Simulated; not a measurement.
The system is SbAs.

```
Sb As
1.0
     2.01275    1.16206    3.61233
    -2.01275    1.16206    3.61233
     0.00000   -2.32412    3.61233
Sb As
1 1
Direct
  0.50000 0.50000 0.50000
  0.00000 0.00000 0.00000
```

Measurements of this composition are mostly on another form, of space group No. 160.

- Program: an electronic-structure code
- Task: single point
- Functional: PBE
- Potentials or basis: built-in PAW
- Cutoff: 420 eV (not typed: the program's choice for these potentials)
- k mesh: 8 × 8 × 8
- Occupations: fermi-dirac, width 0.05 eV
- Spin: no spin polarisation

On this cell: pressure -1.2 GPa; largest force under 0.003 eV/Å; band gap on the k mesh none (metal or under the smearing width).

The same run follows on a disturbed copy (atoms moved at random, drawn with an rms of 0.05 Å):

```
Sb As
1.0
     2.01275    1.16206    3.61233
    -2.01275    1.16206    3.61233
     0.00000   -2.32412    3.61233
Sb As
1 1
Direct
  0.48957 0.49832 0.50457
  0.99150 0.00941 0.00433
```

Task: What changes?

Result: The energy (extrapolated to zero smearing) moves by -3.6 meV/atom; pressure -1.1 GPa; largest force 0.273 eV/Å; band gap on the k mesh none (metal or under the smearing width).

Forces on the atoms (eV/Å):
```
Sb   0.045 -0.038 -0.266
As  -0.045  0.038  0.266
```

Stress tensor (GPa, compression positive):
```
 0.13 -0.03 -0.06
-0.03  0.10  0.05
-0.06  0.05 -3.60
```

The energy falls, though the first cell shows no forces: that form is unstable against this distortion, unless noise or another electronic state is at work.

Of two timed runs behind this (PBE single point; inputs of 2 atoms), the shorter needed 3.3 s of wall time and the longer 27 s, on one thread of Intel Xeon at 2.3 GHz. Launch command: `dft run input.yaml --threads 1 --pin off --max-ram 3584MiB --backend cpu --events-out ev --progress --plain --runs-dir out`. The hosts were shared, so the times are rough. The program was a development build.
